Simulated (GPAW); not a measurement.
Runs of GPAW 26.7.0 on BeSe. The structure is cubic, space group F-43m (No. 216). The conventional cell has a = 5.070 Å, b = 5.070 Å, c = 5.070 Å, α = 90.00°, β = 90.00°, γ = 90.00°. Se (site symmetry -43m) is surrounded by 4 Be at 2.20 Å. Around Be (site symmetry -43m) lie 4 Se at 2.20 Å. 

| task | level | potentials or basis | spin | k mesh | cutoff (eV) | maxiter | band path | band points | spin axis theta (degrees) | spin axis phi (degrees) | mesh quality | gap on the mesh (eV) | pressure (GPa) | V0 of scaled cells (Å³/atom) | B0 (GPa) |
| --- | --- | --- | --- | --- | --- | --- | --- | --- | --- | --- | --- | --- | --- | --- | --- |
| equation of state | C09-vdW | GPAW PAW data sets (gpaw-data 1.2.1), pw | off | 7 × 7 × 7 | 800 | 150 | - | - | - | - | not flagged | - | - | 17.13 | (b) |
| band structure | r2SCAN | GPAW PAW data sets (gpaw-data 1.2.1), pw | SOC, no magnetisation | 7 × 7 × 7 | 800 | 150 | GXWKGLUWLK,UX | 100 | 90 | 0 | not flagged | 2.99 | 5.4 | - | - |
| single point | BHandHLYP | GPAW PAW data sets (gpaw-data 1.2.1), pw | off | 4 × 4 × 4 | 600 | 60 | - | - | - | - | coarse | 6.04 | - | - | - |
| band structure | PBEsol | PAW data sets generated in the run's folder for this functional, pw | SOC, no magnetisation | 7 × 7 × 7 | 800 | 150 | GXWKGLUWLK,UX | 60 | 54.7 | 45 | not flagged | 2.37 | 3.0 | - | - |
| band structure | revPBE | the program's PAW data sets (release 1.2.1) made for this functional, pw | SOC, no magnetisation | 7 × 7 × 7 | 800 | 150 | GXWKGLUWLK,UX | 80 | 90 | 0 | not flagged | 2.58 | 7.7 | - | - |
| band structure | vdW-DF2 | GPAW PAW data sets (gpaw-data 1.2.1), pw | SOC, no magnetisation | 7 × 7 × 7 | 800 | 150 | GXWKGLUWLK,UX | 60 | 0 | 0 | not flagged | (c) | - | - | - |
| equation of state | LDA | the program's PAW data sets (release 1.2.1) made for this functional, pw | off | 7 × 7 × 7 | 800 | 150 | - | - | - | - | not flagged | - | - | 16.50 | 84 |
| single point | HSE06 | GPAW PAW data sets (gpaw-data 1.2.1), pw | off | 4 × 4 × 4 | 600 | 60 | - | - | - | - | coarse | (a) | - | - | - |

Alike in all rows: cell as given; smearing fermi-dirac 0.05 eV.

Q: Estimate the missing entries.

A: (a) 3.38; (b) 77; (c) 2.82.

Caveats: some runs use coarse meshes; the PAW data sets were made with another functional, which shifts forces and pressure a little (some runs); spin-orbit coupling was added after a scalar SCF, so levels and gaps hold it while energy, forces, pressure and moments don't (some runs); this program's spin-orbit splittings come out too wide for heavy elements (some runs); the mesh misses the band edges, which the band path finds closer together (some runs); exact exchange converges slowly with the k mesh, and this mesh is small (some runs).

A k mesh can miss the band edges, and rows without SOC leave out spin-orbit coupling on Se.

Runs at the PBE level aren't shown here.

Cost: 8 timed runs behind this (inputs of 2 atoms) needed 25 s to 17 min of wall time each (median 46 s), on one thread of Arm Neoverse V1 or Arm Neoverse V2. For example: vdW-DF2 band structure, 25 s; PBEsol band structure, 27 s; C09-vdW equation of state, 43 s; LDA equation of state, 50 s; HSE06 single point, 13 min; BHandHLYP single point, 17 min. This isn't a like-for-like benchmark. The hosts were shared with other jobs.
